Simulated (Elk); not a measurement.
Deep levels in BAs

```
CELL_PARAMETERS angstrom
0.00000 2.40963 2.40963
2.40963 0.00000 2.40963
2.40963 2.40963 0.00000
ATOMIC_POSITIONS crystal
B 0.75000 0.75000 0.75000
As 0.00000 0.00000 0.00000
```

Atoms are numbered in the order listed.

The cell is the one relaxed in the Materials Project (mp-10044), not relaxed further here; entries there can be hypothetical.

Computed with DFT, PBE, all-electron APW+lo, Dirac cores, scalar-relativistic bands in Elk 11.2.3 with local patches.

Numerical set-up: a Γ-centred 9×9×9 k mesh, Fermi–Dirac smearing of 0.0272 eV, R·Kmax = 8 on the mean sphere radius, lmax = 10, no spin polarisation; no run of a second program bears this one out, and levels, gaps and moments can depend on Elk's basis and start.

Levels are Kohn–Sham eigenvalues in eV below the valence-band top. Cores are solved by the Dirac equation on point nuclei, without Breit or QED terms; the bands are scalar-relativistic. These are initial-state values: measured binding energies are usually larger (except deep s levels of the heaviest atoms), while splittings and shifts carry over better.

B1 (sphere radius 1.55 bohr, 3.36 e inside): 1s 173.85

(1) List the core levels of As2.

(2) What are the spin–orbit splittings of the core shells of As2?

Shifts from these values (positive: deeper below the valence-band top) under changes of the run:

```
               change  B1 1s (eV)  As2 1s (eV)  As2 3p3/2 (eV)
volume scaled by 0.98       -0.06        +0.01           +0.02
volume scaled by 1.04       +0.12        -0.02           -0.04
      functional AM05       -1.68            ?           -0.30
       functional LDA       -2.14            ?           -0.46
volume scaled by 1.02       +0.06        -0.01           -0.02
```

(3) Give the missing entry: row "functional AM05", column "As2 1s (eV)".

(4) What belongs in the row "functional LDA", column "As2 1s (eV)"?

## Answers

(1) 1s 11710.9, 2s 1481.18, 2p1/2 1322.77, 2p3/2 1286.21, 3s 185.35, 3p1/2 132.14, 3p3/2 127.12.

(2) 2p 36.6 eV, 3p 5.0 eV.

(3) -19.20.

(4) -20.93.

Timing: 6 timed runs behind this (inputs of 2 atoms) needed 41 to 94 s of wall time each (median 69 s), on one thread (processor not recorded).
